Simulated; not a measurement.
**LuSb under changes of volume**

One of the cells (28.076 Å³/atom); the others are scaled copies at fixed shape and fractional positions:

```
Lu Sb
1.0
     0.00000    3.03933    3.03933
     3.03933    0.00000    3.03933
     3.03933    3.03933    0.00000
Lu Sb
1 1
Direct
  0.00000 0.00000 0.00000
  0.50000 0.50000 0.50000
```

The cell is a database's computed one.

```yaml
Program: an electronic-structure code
Functional: PBEsol
Potentials_or_basis: all-electron LAPW, scalar-relativistic
Cutoff: 238 eV (chosen from the basis error)
Basis_error_allowed: 0.0005 eV/atom
k_mesh: 8 × 8 × 8
Occupations: fermi-dirac, width 0.05 eV
Spin: no spin polarisation
```

| volume (Å³/atom) | energy over the lowest point (meV/atom) | pressure (GPa) |
| --- | --- | --- |
| 26.391 | 2.98 | 1.6 |
| 26.953 | 0.00 | 0.1 |
| 27.514 | 2.00 | -1.3 |
| 28.076 | ? | ? |
| 28.637 | 19.13 | -3.6 |
| 29.199 | 33.43 | -4.6 |
| 29.760 | 51.05 | -5.5 |

Q: What does the run at 28.076 Å³/atom give?

A: Energy over the lowest point 8.52 meV/atom; pressure -2.5 GPa.

Worked out: A Birch-Murnaghan fit of order 3 (a polynomial in V^(-2/3)) to the other rows has its minimum at 27.00 Å³/atom with B0 = V·E''(V) = 68 GPa and B' = 3.9. It gives 8.53 meV/atom at 28.076 Å³/atom, against the run's 8.52, and -dE/dV = -2.5 GPa, against -2.5.

Energies are extrapolated to zero smearing.

Run times: 7 timed runs behind this (PBEsol single point; inputs of 2 atoms) took 13 to 14 s of wall time each (median 13 s), on one thread of Arm Neoverse V1. Launch command: `dft run input.yaml --threads 1 --pin off --max-ram 3072MiB --backend cpu --events-out ev --progress --plain --runs-dir out`. The hosts were shared with other jobs. The program was a development build.
